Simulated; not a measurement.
## Does relaxation matter for the field gradients of As2S3?

Start: a COD entry, taken as it stands.

Space group P2_1/c (No. 14); a = 4.2560, b = 9.5770, c = 12.1914 Å, β = 109.75°.

| site | Wyckoff | site symmetry | x | y | z |
| --- | --- | --- | --- | --- | --- |
| As1 | 4e | 1 | 0.4019 | 0.1917 | 0.2647 |
| As5 | 4e | 1 | 0.1260 | 0.3212 | 0.4868 |
| S9 | 4e | 1 | 0.8934 | 0.1213 | 0.4015 |
| S13 | 4e | 1 | 0.3373 | 0.3972 | 0.3474 |
| S17 | 4e | 1 | 0.5634 | 0.2935 | 0.1223 |

One atom of each set is listed.

Computed with an electronic-structure code: DFT, PBE, plane waves and PAW, scalar-relativistic, 420 eV cutoff, Γ-centred 7×3×3 k-points, Fermi–Dirac smearing 0.02 eV.

The largest force at the start is 0.33 eV/Å. Relaxing the ions at fixed cell moves them by 0.065 Å at most (atom 16, S) and 0.044 Å rms.

```tsv
site	moved (Å)	first shell before	first shell after	V_zz before (10²¹ V/m²)	η before
As1	0.024	3 S at 2.27–2.29 Å	3 S at 2.29–2.31 Å	-16.13	0.16
As5	0.018	3 S at 2.24–2.31 Å	3 S at 2.26–2.32 Å	-17.08	0.09
S9	0.057	2 As at 2.24–2.29 Å, angle 104°	2 As at 2.26–2.29 Å, angle 103°	-17.64	0.63
S13	0.065	2 As at 2.27–2.29 Å, angle 101°	2 As at 2.29–2.32 Å, angle 100°	-17.24	0.56
S17	0.035	2 As at 2.29–2.31 Å, angle 88°	2 As at 2.31–2.32 Å, angle 87°	-17.40	0.42
```

Q: How do the gradients change?

A: 

```tsv
site	V_zz after	η after	change of V_zz
As1	-15.55	0.19	+0.58
As5	-16.30	0.11	+0.78
S9	-17.51	0.61	+0.13
S13	-17.35	0.51	-0.11
S17	-17.44	0.39	-0.04
```

The largest change of V_zz is on As5, from -17.08 to -16.30. The whole tensor moves most on As1, by 1.51 along its most changed direction. In per cent, |V_zz| changes by -5 to -4 on As, -1 to +1 on S (all sites that start above 0.5).

Run times: of two timed runs behind this (inputs of 20 atoms), the shorter needed 1.8 min of wall time and the longer 5.2 min, on one thread of Arm Neoverse V2. Launch command: `dft run input.yaml --threads 1 --pin off --max-ram 3072MiB --backend cpu --events-out ev --progress --plain --runs-dir out`. The hosts were shared, so the times are rough. The program was a development build.
